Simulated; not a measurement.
## Band structure of GdMg

```yaml
crystal:
  lattice:
    - [3.82400, 0.00000, 0.00000]
    - [0.00000, 3.82400, 0.00000]
    - [0.00000, 0.00000, 3.82400]
  atoms:
    - { symbol: Gd, position: [0.00000, 0.00000, 0.00000] }
    - { symbol: Mg, position: [0.50000, 0.50000, 0.50000] }
```

Atoms are numbered in the order listed.

The geometry is COD entry 1522527, unchecked; take it as a test cell.

Where the f shell is localised, expect the real compound to differ from this run without U.

Computed with DFT, PBE, all-electron LAPW, Dirac equation with spin-orbit coupling.

Numerical set-up: a Γ-centred 10×10×10 k mesh, Fermi–Dirac smearing of 0.05 eV, basis error target 1 meV/atom, spin-polarised from start moments Gd1 7 μB, magnetisation along z, ending with a spin moment of 7.56 μB in the cell.

Points in fractions of the reciprocal vectors of this cell: Γ (0, 0, 0), X (0, 0.5, 0), M (0.5, 0.5, 0), R (0.5, 0.5, 0.5). The path joins them by straight lines in the order Γ–X–M–Γ–R–X–R–M; legs that retrace an earlier one aren't tabulated. Energies are in eV from the Fermi level.

(1) Metal or insulator at this level of theory?

(2) Tabulate bands 35 to 42, counted from the lowest band of the run, along the path.

Results:

(1) No gap opens: metallic or semimetallic.

(2) 
```
k (1/Å)  point  band 35  band 36  band 37  band 38  band 39  band 40  band 41  band 42
   0.00      Γ    -4.26    -0.74    -0.73     0.26     0.28     0.28     0.38     0.44
   0.16           -4.27    -0.72    -0.68     0.24     0.26     0.33     0.38     0.46
   0.33           -4.27    -0.80    -0.51     0.03     0.25     0.38     0.38     0.55
   0.49           -4.19    -1.24    -0.60    -0.29     0.25     0.38     0.40     0.60
   0.66           -3.40    -2.03    -1.51    -0.08     0.26     0.38     0.41     0.61
   0.82      X    -2.74    -2.57    -2.40     0.01     0.27     0.38     0.41     0.62
   0.99           -2.74    -2.44    -2.38     0.09     0.26     0.38     0.40     0.60
   1.15           -2.63    -2.41    -1.98     0.23     0.28     0.38     0.38     0.57
   1.31           -2.43    -2.01    -1.34     0.18     0.23     0.35     0.38     0.49
   1.48           -2.46    -1.31    -0.59     0.00     0.12     0.32     0.35     0.40
   1.64      M    -2.48    -0.85    -0.17     0.01     0.13     0.16     0.19     0.39
   1.88           -2.53    -1.41    -0.74    -0.08     0.12     0.33     0.38     0.49
   2.11           -3.27    -1.16    -0.61    -0.24     0.19     0.36     0.38     0.49
   2.34           -4.27    -0.62    -0.47     0.04     0.27     0.38     0.41     0.47
   2.57           -4.27    -0.66    -0.64     0.22     0.30     0.35     0.38     0.47
   2.80      Γ    -4.26    -0.74    -0.73     0.26     0.28     0.28     0.38     0.44
   3.09           -4.27    -0.61    -0.60     0.23     0.29     0.34     0.43     0.49
   3.37           -3.86    -0.36    -0.33     0.15     0.20     0.31     0.48     0.52
   3.66           -2.57    -0.63    -0.62    -0.22    -0.21     0.28     0.39     0.53
   3.94           -1.61    -1.29    -1.27    -0.81    -0.80     0.29     0.30     0.50
   4.23      R    -1.55    -1.53    -1.07    -1.05    -1.03     0.09     0.30     0.50
   4.46           -1.46    -1.39    -1.35    -0.90    -0.87     0.25     0.30     0.50
   4.69           -1.99    -1.27    -0.88    -0.76    -0.45     0.32     0.36     0.49
   4.92           -2.30    -2.09    -1.47    -0.10     0.08     0.36     0.37     0.53
   5.16           -2.73    -2.39    -2.26     0.18     0.25     0.38     0.40     0.60
   5.39      X    -2.74    -2.57    -2.40     0.01     0.27     0.38     0.41     0.62
   6.55      R    -1.55    -1.53    -1.07    -1.05    -1.03     0.09     0.30     0.50
   6.72           -1.48    -1.43    -1.29    -0.98    -0.93     0.20     0.30     0.50
   6.88           -1.75    -1.20    -1.10    -0.73    -0.64     0.31     0.31     0.51
   7.04           -2.14    -0.80    -0.62    -0.39    -0.24     0.07     0.32     0.36
   7.21           -2.39    -0.62    -0.37    -0.10    -0.10     0.08     0.31     0.36
   7.37      M    -2.48    -0.85    -0.17     0.01     0.13     0.16     0.19     0.39
```

Timing: the run behind this (2 atoms in its input) took 4.5 min on one thread (processor not recorded). The program was a development build.
